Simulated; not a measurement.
NiPt: single point with PBEsol

The system is NiPt.

```
CELL_PARAMETERS angstrom
2.70994 0.00000 0.00000
0.00000 2.70994 0.00000
0.00000 0.00000 3.57832
ATOMIC_POSITIONS crystal
Pt 0.00000 0.00000 0.00000
Ni 0.50000 0.50000 0.50000
```

The cell comes from a database or a generator and needn't be the stable form of this composition.

```yaml
Program: an electronic-structure code
Task: single point
Functional: PBEsol
Potentials_or_basis: all-electron LAPW, scalar-relativistic
Cutoff: 291 eV (chosen from the basis error)
Basis_error_allowed: 0.001 eV/atom
k_mesh: 10 × 10 × 8
Occupations: fermi-dirac, width 0.05 eV
Spin: collinear spin, ferromagnetic start
Starting_moments: "[0.0, 1.0] μB"
```

```
Pressure               : -5.4 GPa
Band gap on the k mesh : none (metal or under the smearing width)
Net moment             : 1.10 μB per cell
Absolute moment        : 1.18 μB per cell
Site moments           : Pt +0.37; Ni +0.76 μB
```

Stress tensor (GPa, compression positive):
```
-5.56  0.00  0.00
 0.00 -5.56  0.00
 0.00  0.00 -5.03
```

Levels at points of the mesh, in eV from the Fermi level:
Spin up:
```tsv
k point	band 27	band 28	band 29	band 30	band 31	band 32	band 33	band 34	band 35	band 36
(0.00, 0.00, 0.00)	-1.70	-1.12	-0.21	-0.11	-0.11	2.94	10.78	11.60	11.60	17.92
(0.00, 0.00, -0.50)	-2.10	-1.87	-1.87	-1.72	-1.27	-0.69	15.65	16.26	16.56	16.56
(0.00, -0.50, 0.00)	-2.57	-1.85	-1.71	-1.47	0.24	2.25	10.90	11.28	13.85	13.95
(0.00, -0.50, -0.50)	-0.78	-0.48	-0.47	-0.37	-0.16	-0.09	5.05	6.95	16.67	17.04
(-0.50, -0.50, 0.00)	-0.17	-0.13	-0.13	0.75	1.52	1.52	7.83	9.73	11.22	13.02
(-0.50, -0.50, -0.50)	-1.44	-1.38	-0.78	0.75	7.10	7.10	7.11	8.48	9.03	9.04
```
Spin down:
| k point | band 28 | band 29 | band 30 | band 31 | band 32 | band 33 |
| --- | --- | --- | --- | --- | --- | --- |
| (0.00, 0.00, 0.00) | -0.58 | 0.27 | 0.60 | 0.60 | 2.98 | 10.98 |
| (0.00, 0.00, -0.50) | -1.19 | -0.96 | -0.96 | -0.47 | -0.45 | 15.80 |
| (0.00, -0.50, 0.00) | -1.20 | -1.10 | -0.77 | 0.83 | 2.49 | 11.05 |
| (0.00, -0.50, -0.50) | -0.35 | -0.09 | 0.30 | 0.37 | 0.50 | 5.42 |
| (-0.50, -0.50, 0.00) | 0.67 | 0.67 | 1.05 | 1.54 | 1.54 | 8.10 |
| (-0.50, -0.50, -0.50) | -0.86 | 0.00 | 1.06 | 7.30 | 7.36 | 7.36 |

It took 72 s on 2 threads of Intel(R) Xeon(R) Platinum 8259CL CPU @ 2.50GHz (Skylake/Cascade Lake), with other jobs on the host, peak memory 0.83 GiB.

The run has no spin-orbit coupling, so splittings on Pt are missing.
